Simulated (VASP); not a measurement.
# Al2O3 (P-6m2) in VASP: notebook

Runs on Al2O3. Level: LDA. Tasks: single point.

Everything below comes from runs of VASP 6.6.1. Logs are shortened: lines on timing, memory, paths and dates and some standing lists are left out, and cuts for length are marked.

**1. The structure**

The structure is hexagonal, space group P-6m2 (No. 187). The conventional cell has a = 2.884 Å, b = 2.884 Å, c = 9.337 Å, α = 90.00°, β = 90.00°, γ = 120.00°. Around Al (site symmetry 3m) lie 3 O at 1.80 Å. O (site symmetry 3m) is surrounded by 3 Al at 1.80 Å. O (site symmetry -6m2) has 6 Al at 2.18 Å as nearest neighbours.

Measurements of this composition are mostly on another form, of space group No. 167.

**2. Single point, LDA**

File INCAR:

```
ADDGRID = False
ALGO = Normal
EDIFF = 1E-7
ENCUT = 300
GGA = CA
ISIF = 2
ISMEAR = 0
LASPH = True
LCHARG = False
LREAL = False
LWAVE = False
NBANDS = 20
NELM = 100
PREC = Accurate
SIGMA = 0.05
```

File KPOINTS:

```
k-points
0
Gamma
  8 8 2
```

File POSCAR:

```
Al2O3
1.0
    2.8843249483      0.0000000000      0.0000000000
   -1.4421624742      2.4978986780      0.0000000000
    0.0000000000      0.0000000000      9.3367544600
Al O
2 3
Direct
    0.0000000000      0.0000000000      0.8500076700
    0.0000000000      0.0000000000      0.1499923300
    0.3333333333      0.6666666667      0.7776830800
    0.6666666667      0.3333333333      0.0000000000
    0.3333333333      0.6666666667      0.2223169200
```

Potentials or basis: VASP PAW LDA potentials, release 64 (Al, O).

Run with:

```
$ cat potpaw_LDA.64/Al/POTCAR potpaw_LDA.64/O/POTCAR > POTCAR
$ mpirun -np 1 vasp_std > vasp.out
```

OUTCAR:

```text
EDIFF = 1E-7
   ENCUT = 300
   GGA = CA
   ISIF = 2
   ISMEAR = 0
   LASPH = True
   LREAL = False
   NELM = 100
   PREC = Accurate

 Found     20 irreducible k-points:

 Following reciprocal coordinates:
            Coordinates               Weight
  0.000000  0.000000  0.000000      1.000000
  0.125000 -0.000000  0.000000      6.000000
  0.250000 -0.000000  0.000000      6.000000
  0.375000  0.000000  0.000000      6.000000
  0.500000 -0.000000  0.000000      3.000000
  0.125000  0.125000  0.000000      6.000000
   k-points           NKPTS =     20   k-points in BZ     NKDIM =     20   number of bands    NBANDS=     20
   number of dos      NEDOS =    301   number of ions     NIONS =      5
   total plane-waves  NPLWV =  13824
   dimension x,y,z NGX =    16 NGY =   16 NGZ =   54
   dimension x,y,z NGXF=    32 NGYF=   32 NGZF=  108
   ions per type =               2   3
   NGX,Y,Z   is equivalent  to a cutoff of   9.22,  9.22,  9.61 a.u.
   NGXF,Y,Z  is equivalent  to a cutoff of  18.44, 18.44, 19.23 a.u.
 SYSTEM =  unknown system
   PREC   = accura    normal or accurate (medium, high low for compatibility)
   ISTART =      0    job   : 0-new  1-cont  2-samecut
   ICHARG =      2    charge: 1-file 2-atom 10-const
   ISPIN  =      1    spin polarized calculation?
   LNONCOLLINEAR =      F non collinear calculations
   LSORBIT =      F    spin-orbit coupling
   LASPH  =      T    aspherical Exc in radial PAW
   ENCUT  =  300.0 eV  22.05 Ry    4.70 a.u.   4.07  4.07 13.19*2*pi/ulx,y,z
   NELM   =    100;   NELMIN=  2; NELMDL= -5     # of ELM steps
   EDIFF  = 0.1E-06   stopping-criterion for ELM
   LREAL  =      F    real-space projection
   EDIFFG = 0.1E-05   stopping-criterion for IOM
   NSW    =      0    number of steps for IOM
   IBRION =     -1    ionic relax: 0-MD 1-quasi-New 2-CG
   NFREE  =      0    steps in history (QN), initial steepest desc. (CG)
   ISIF   =      2    stress and relaxation
   ISYM   =      2    0-nonsym 1-usesym 2-fastsym
   POTIM  = 0.5000    time-step for ionic-motion
   TEBEG  =    0.0;   TEEND  =   0.0 temperature during run
   PSTRESS=    0.0 pullay stress
   NELECT =      24.0000    total number of electrons
   NUPDOWN=      -1.0000    fix difference up-down
   EMIN   =  10.00;   EMAX   =-10.00  energy-range for DOS
   EFERMI =   0.00;   METHOD = LEGACY
   ISMEAR =     0;   SIGMA  =   0.05  broadening in eV -4-tet -1-fermi 0-gaus
   EFERMI_NEDOS =   21; number of points for ismear=-14 and -15
   IALGO  =     38    algorithm
   IMIX   =      4    mixing-type and parameters
     AMIX     =   0.40;   BMIX     =  1.00
     AMIX_MAG =   1.60;   BMIX_MAG =  1.00
  volume/ion in A,a.u.               =      13.45        90.79
  Fermi-wavevector in a.u.,A,eV,Ry     =   1.161111  2.194181 18.343074  1.348178
  Thomas-Fermi vector in A             =   2.297686
   LORBIT       =      0    0 simple, 1 ext, 2 COOP (PROOUT), +10 PAW based schemes
   GGA     = CA    functional components
   LHFCALC =     F    Hartree Fock is set to
   AEXX    =    0.0000 exact exchange contribution
   IVDW    =     0    specifies the selected vdW correction
   LEPSILON=     F    determine dielectric tensor
   LRPA    =     F    only Hartree local field effects (RPA)
 non-spin polarized calculation
 Gauss-broadening in eV      SIGMA  =   0.05
  energy-cutoff  :      300.00
  volume of cell :       67.27
 maximum number of plane-waves:       808
   NGX =  9   NGY =  9   NGZ = 27

 number of electron      23.9999995 magnetization

 Free energy of the ion-electron system (eV)
  ---------------------------------------------------
  ext. energy  EPLUGINS =         0.00000000
  ---------------------------------------------------
  free energy    TOTEN  =       -40.56505225 eV

  energy without entropy =      -40.56505225  energy(sigma->0) =      -40.56505225

 E-fermi :   0.8033     XC(G=0):  -8.8987

 val. band max:        0.4929233154   @ k =   0.1250   0.1250   0.0000
 cond. band min:       5.2286181753   @ k =   0.0000   0.0000   0.0000
 fundamental gap:      4.7356948598
 Fermi energy:         0.8033328195

 k-point     1 :       0.0000    0.0000    0.0000
  band No.  band energies     occupation
      1     -18.0263      2.00000
      2     -16.9864      2.00000
      3     -15.7624      2.00000
      4      -4.4605      2.00000
      5      -1.6120      2.00000
      6      -0.9131      2.00000
[... 12 lines left out ...]
     19      15.2121      0.00000
     20      15.2167      0.00000

 k-point     2 :       0.1250   -0.0000    0.0000
  band No.  band energies     occupation
      1     -17.8398      2.00000
      2     -16.8453      2.00000
      3     -15.7060      2.00000
      4      -4.3809      2.00000
      5      -2.1284      2.00000
      6      -1.4766      2.00000
[... 12 lines left out ...]
     19      13.9411      0.00000
     20      15.0570      0.00000

 k-point     3 :       0.2500   -0.0000    0.0000
  band No.  band energies     occupation
      1     -17.3202      2.00000
      2     -16.4733      2.00000
      3     -15.5589      2.00000
      4      -4.3737      2.00000
      5      -3.5874      2.00000
      6      -2.5498      2.00000
[... 12 lines left out ...]
     19      13.3288      0.00000
     20      13.9213      0.00000

 k-point     4 :       0.3750    0.0000    0.0000
  band No.  band energies     occupation
      1     -16.6345      2.00000
      2     -16.0626      2.00000
      3     -15.5121      2.00000
      4      -4.9929      2.00000
      5      -4.9499      2.00000
      6      -3.5591      2.00000
[... 12 lines left out ...]
     19      13.4244      0.00000
     20      14.5192      0.00000

 k-point     5 :       0.5000   -0.0000    0.0000
  band No.  band energies     occupation
      1     -16.2107      2.00000
      2     -15.8844      2.00000
      3     -15.6046      2.00000
      4      -5.4951      2.00000
      5      -5.3624      2.00000
      6      -3.9309      2.00000
[... 12 lines left out ...]
     19      13.9478      0.00000
     20      14.2437      0.00000

 k-point     6 :       0.1250    0.1250    0.0000
  band No.  band energies     occupation
      1     -17.4837      2.00000
      2     -16.5859      2.00000
      3     -15.5942      2.00000
      4      -4.2983      2.00000
      5      -2.9392      2.00000
      6      -2.5041      2.00000
[... 12 lines left out ...]
     19      13.4209      0.00000
     20      14.0532      0.00000

 [... further k-points ...]
[... 5 lines left out ...]
  --------------------------------------------------------------------------------------
  -------------------------------------------------------------------------------------
  Total      -16.6579363    -16.6579363    -16.1642241      0.0000000     -0.0000000     -0.0000000
  in kB     -396.7499097   -396.7499097   -384.9909338      0.0000000     -0.0000000     -0.0000000
  external PRESSURE =    -392.8302511 kB  Pullay stress =       0.0000000 kB

 VOLUME and BASIS-vectors are now :
 -----------------------------------------------------------------------------
  energy-cutoff  :      300.00
  volume of cell :       67.27
      direct lattice vectors                 reciprocal lattice vectors
     2.884324948  0.000000000  0.000000000     0.346701574  0.200168247  0.000000000
    -1.442162474  2.497898678  0.000000000     0.000000000  0.400336494  0.000000000
     0.000000000  0.000000000  9.336754460     0.000000000  0.000000000  0.107103598

 POSITION                                       TOTAL-FORCE (eV/Angst)
 -----------------------------------------------------------------------------------
      0.00000      0.00000      7.93631        -0.000000     -0.000000     -0.144599
      0.00000      0.00000      1.40044        -0.000000      0.000000      0.144599
     -0.00000      1.66527      7.26104         0.000000     -0.000000      0.759913
      1.44216      0.83263      0.00000         0.000000     -0.000000      0.000000
     -0.00000      1.66527      2.07572         0.000000     -0.000000     -0.759913
 -----------------------------------------------------------------------------------
    total drift:                               -0.000004      0.000002     -0.000000

  FREE ENERGIE OF THE ION-ELECTRON SYSTEM (eV)
  ---------------------------------------------------
  free  energy   TOTEN  =       -40.5650522500 eV

  energy  without entropy=      -40.5650522500  energy(sigma->0) =      -40.56505225
```

It took 7.1 s on 1 thread of AMD EPYC 9R45 (Zen 5), shared host; peak memory 0.09 GiB.

The run converged, but a check on its numbers failed (symmetry, net force, bounds or a known fault of this set-up), so they aren't taken as properties of the crystal.

Caveat: the cutoff lies under the usual one of these potentials, so the numbers hold a large basis-set error; the pressure on the cell as given is tens of GPa.

**3. Single point, LDA**

Edit INCAR of step 2 so:

```diff
@@ -3,3 +3,3 @@
 EDIFF = 1E-7
-ENCUT = 300
+ENCUT = 600
 GGA = CA
```

File KPOINTS:

```
k-points
0
Gamma
  5 5 2
```

POSCAR is that of step 2.

Potentials or basis: VASP PAW LDA potentials, release 64 (Al, O).

Run with:

```
$ cat potpaw_LDA.64/Al/POTCAR potpaw_LDA.64/O/POTCAR > POTCAR
$ mpirun -np 1 vasp_std > vasp.out
```

Wall time 13 s (1 thread of AMD EPYC 9R45 (Zen 5), shared host); peak memory 0.13 GiB.

The run converged, but some of its settings lie outside the range that counts as converged, so its numbers aren't taken as properties of the crystal.

What came out:

```yaml
Free_energy: -40.0990 eV
Pressure: -6.6 GPa
Largest_force: 0.504 eV/Å
Band_gap_on_the_k_mesh: 4.75 eV, indirect (least direct gap 4.99 eV)
```

Caveat: the k mesh is coarse (spacing up to 0.50 Å⁻¹), so the values aren't converged; an odd mesh through Γ misses points on the zone boundary, where band edges often lie.

**4. Single point, LDA**

Edit INCAR of step 3 so:

```diff
@@ -3,3 +3,3 @@
 EDIFF = 1E-7
-ENCUT = 600
+ENCUT = 400
 GGA = CA
```

File KPOINTS:

```
k-points
0
Gamma
  8 8 2
```

POSCAR is that of step 3.

Potentials or basis: VASP PAW LDA potentials, release 64 (Al, O).

Run with:

```
$ cat potpaw_LDA.64/Al/POTCAR potpaw_LDA.64/O/POTCAR > POTCAR
$ mpirun -np 1 vasp_std > vasp.out
```

OUTCAR:

```text
EDIFF = 1E-7
   ENCUT = 400
   GGA = CA
   ISIF = 2
   ISMEAR = 0
   LASPH = True
   LREAL = False
   NELM = 100
   PREC = Accurate

 Found     20 irreducible k-points:

 Following reciprocal coordinates:
            Coordinates               Weight
  0.000000  0.000000  0.000000      1.000000
  0.125000 -0.000000  0.000000      6.000000
  0.250000 -0.000000  0.000000      6.000000
  0.375000  0.000000  0.000000      6.000000
  0.500000 -0.000000  0.000000      3.000000
  0.125000  0.125000  0.000000      6.000000
   k-points           NKPTS =     20   k-points in BZ     NKDIM =     20   number of bands    NBANDS=     20
   number of dos      NEDOS =    301   number of ions     NIONS =      5
   total plane-waves  NPLWV =  25600
   dimension x,y,z NGX =    20 NGY =   20 NGZ =   64
   dimension x,y,z NGXF=    40 NGYF=   40 NGZF=  128
   ions per type =               2   3
   NGX,Y,Z   is equivalent  to a cutoff of  11.53, 11.53, 11.40 a.u.
   NGXF,Y,Z  is equivalent  to a cutoff of  23.06, 23.06, 22.79 a.u.
 SYSTEM =  unknown system
   PREC   = accura    normal or accurate (medium, high low for compatibility)
[... 53 lines left out ...]
  ---------------------------------------------------
  free energy    TOTEN  =       -40.16554146 eV

  energy without entropy =      -40.16554146  energy(sigma->0) =      -40.16554146

 E-fermi :   0.8536     XC(G=0):  -8.8986

 val. band max:        0.5525796553   @ k =   0.1250   0.1250   0.0000
 cond. band min:       5.2976627030   @ k =   0.0000   0.0000   0.0000
 fundamental gap:      4.7450830477
 Fermi energy:         0.8536183265

 k-point     1 :       0.0000    0.0000    0.0000
  band No.  band energies     occupation
      1     -17.9108      2.00000
      2     -16.8551      2.00000
      3     -15.6232      2.00000
      4      -4.4358      2.00000
      5      -1.5577      2.00000
      6      -0.9366      2.00000
[... 127 lines left out ...]
     19      13.3346      0.00000
     20      14.0188      0.00000

 [... further k-points ...]
[... 5 lines left out ...]
  --------------------------------------------------------------------------------------
  -------------------------------------------------------------------------------------
  Total       -4.6723023     -4.6723023     -3.8707993      0.0000000      0.0000000      0.0000000
  in kB     -111.2824231   -111.2824231    -92.1926488      0.0000000      0.0000000      0.0000000
  external PRESSURE =    -104.9191650 kB  Pullay stress =       0.0000000 kB

 VOLUME and BASIS-vectors are now :
 -----------------------------------------------------------------------------
  energy-cutoff  :      400.00
  volume of cell :       67.27
      direct lattice vectors                 reciprocal lattice vectors
     2.884324948  0.000000000  0.000000000     0.346701574  0.200168247  0.000000000
    -1.442162474  2.497898678  0.000000000     0.000000000  0.400336494  0.000000000
     0.000000000  0.000000000  9.336754460     0.000000000  0.000000000  0.107103598

 POSITION                                       TOTAL-FORCE (eV/Angst)
 -----------------------------------------------------------------------------------
      0.00000      0.00000      7.93631         0.000000     -0.000000     -0.018710
      0.00000      0.00000      1.40044         0.000000     -0.000000      0.018710
     -0.00000      1.66527      7.26104        -0.000000     -0.000000      0.488005
      1.44216      0.83263      0.00000        -0.000000      0.000000      0.000000
     -0.00000      1.66527      2.07572        -0.000000     -0.000000     -0.488005
 -----------------------------------------------------------------------------------
    total drift:                               -0.000000      0.000000     -0.000000

  FREE ENERGIE OF THE ION-ELECTRON SYSTEM (eV)
  ---------------------------------------------------
  free  energy   TOTEN  =       -40.1655414569 eV

  energy  without entropy=      -40.1655414569  energy(sigma->0) =      -40.16554146
```

Run time: 13 s. Hardware: 1 thread of AMD EPYC 9R45 (Zen 5), shared host; peak memory 0.1 GiB.

The run converged, but some of its settings lie outside the range that counts as converged, so its numbers aren't taken as properties of the crystal.

What came out:

* Free energy: -40.1655 eV
* Largest force: 0.488 eV/Å
* Band gap on the k mesh: 4.75 eV, indirect (least direct gap 5.00 eV)

Caveat: the cutoff is under 1.25 times the usual one of these potentials, so pressure, stress and relaxed cells hold a basis-set (Pulay) error.

**5. Single point, LDA**

Edit INCAR of step 4 so:

```diff
@@ -14,2 +14,2 @@
 PREC = Accurate
-SIGMA = 0.05
+SIGMA = 0.2
```

KPOINTS is that of step 4.

POSCAR is that of step 4.

Run with:

```
$ cat potpaw_LDA.64/Al/POTCAR potpaw_LDA.64/O/POTCAR > POTCAR
$ mpirun -np 1 vasp_std > vasp.out
```

Run time: 13 s. Hardware: 1 thread of AMD EPYC 9R45 (Zen 5), shared host; peak memory 0.11 GiB.

These settings aren't checked as converged: the numbers below hold their error.

Results:

* Free energy: -40.1655 eV
* Largest force: 0.488 eV/Å
* Band gap on the k mesh: 4.75 eV, indirect (least direct gap 5.00 eV)

Caveat: the cutoff is under 1.25 times the usual one of these potentials, so pressure, stress and relaxed cells hold a basis-set (Pulay) error.

**6. Single point, LDA**

Edit INCAR of step 5 so:

```diff
@@ -14,2 +14,2 @@
 PREC = Accurate
-SIGMA = 0.2
+SIGMA = 0.01
```

KPOINTS is that of step 5.

POSCAR is that of step 5.

Potentials or basis: VASP PAW LDA potentials, release 64 (Al, O).

Run with:

```
$ cat potpaw_LDA.64/Al/POTCAR potpaw_LDA.64/O/POTCAR > POTCAR
$ mpirun -np 1 vasp_std > vasp.out
```

Run time: 13 s. Hardware: 1 thread of AMD EPYC 9R45 (Zen 5), shared host; peak memory 0.1 GiB.

These settings aren't checked as converged: the numbers below hold their error.

Results:

| Property | Result |
| --- | --- |
| Free energy | -40.1655 eV |
| Largest force | 0.488 eV/Å |
| Band gap on the k mesh | 4.75 eV, indirect (least direct gap 5.00 eV) |

Caveat: the cutoff is under 1.25 times the usual one of these potentials, so pressure, stress and relaxed cells hold a basis-set (Pulay) error.

**7. For comparison**

An earlier run on the cell as given: functional PBE; potentials or basis VASP PAW PBE potentials, release 64 (Al, O); cutoff 520 eV; k mesh 11 × 11 × 3; occupations fermi-dirac, width 0.05 eV; no spin polarisation.

- Pressure: 0.1 GPa
- Largest force: 0.012 eV/Å
- Band gap on the k mesh: 4.77 eV, indirect (least direct gap 5.01 eV)
